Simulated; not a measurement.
# Straining Be5Au

The calculation used an electronic-structure code, DFT PBEsol, scalar-relativistic, plane waves, PAW. Run with 420 eV cutoff, 10×10×10 k-mesh, Gaussian smearing of 0.10 eV, no spin polarisation.

Starting point, cell and atoms relaxed:

```
CELL_PARAMETERS angstrom
0.00000 3.03608 3.03608
3.03608 0.00000 3.03608
3.03608 3.03608 0.00000
ATOMIC_POSITIONS crystal
Be 0.37525 0.87425 0.37525
Be 0.37525 0.37525 0.87425
Be 0.37525 0.37525 0.37525
Be 0.87425 0.37525 0.37525
Be 0.75000 0.75000 0.75000
Au 0.00000 0.00000 0.00000
```

Deformation: biaxial strain in the a-b plane, with the length and tilt of c and the atoms relaxed, all within the symmetry that the strain leaves. Energies are extrapolated to zero smearing. Stress is positive in compression, on the Cartesian axes of the cell above.

Spin–orbit coupling is left out, which can shift energies with elements as heavy as these.

```
strain (%)  ΔE (meV/atom) a (Å) b (Å) c (Å)  σxx (GPa)  σyy (GPa)  σzz (GPa)  σyz (GPa)  σxz (GPa)  σxy (GPa)
      -3.0           19.1  4.165  4.165  4.292       7.74       7.74       7.74       3.86       3.86      -3.86
      -2.0            8.3  4.208  4.208  4.292       4.94       4.94       4.94       2.46       2.46      -2.46
      -1.0            2.0  4.251  4.251  4.293       2.36       2.36       2.36       1.18       1.18      -1.18
      +0.0            0.0  4.294  4.294  4.294       0.01       0.01       0.01       0.00       0.00       0.00
      +1.0            1.9  4.337  4.337  4.296      -2.17      -2.17      -2.17      -1.08      -1.08       1.08
      +2.0            7.5  4.380  4.380  4.298      -4.16      -4.16      -4.16      -2.08      -2.08       2.08
      +3.0           16.5  4.422  4.422  4.302      -5.98      -5.98      -5.98      -2.99      -2.99       2.99
```

Wall time of the runs with 6 atoms in the input, where recorded: PBEsol single point, 4.1 s on one thread of Arm Neoverse V2; PBEsol cell relaxation (6 runs), 23 to 28 s each on one thread of Intel Xeon 6975P-C (Granite Rapids). Launch command: `dft run input.yaml --threads 1 --pin off --max-ram 2560MiB --backend cpu --events-out ev --progress --plain --runs-dir out`. Each time covers all that its run computed. The hosts were shared with other jobs. The program was a development build.
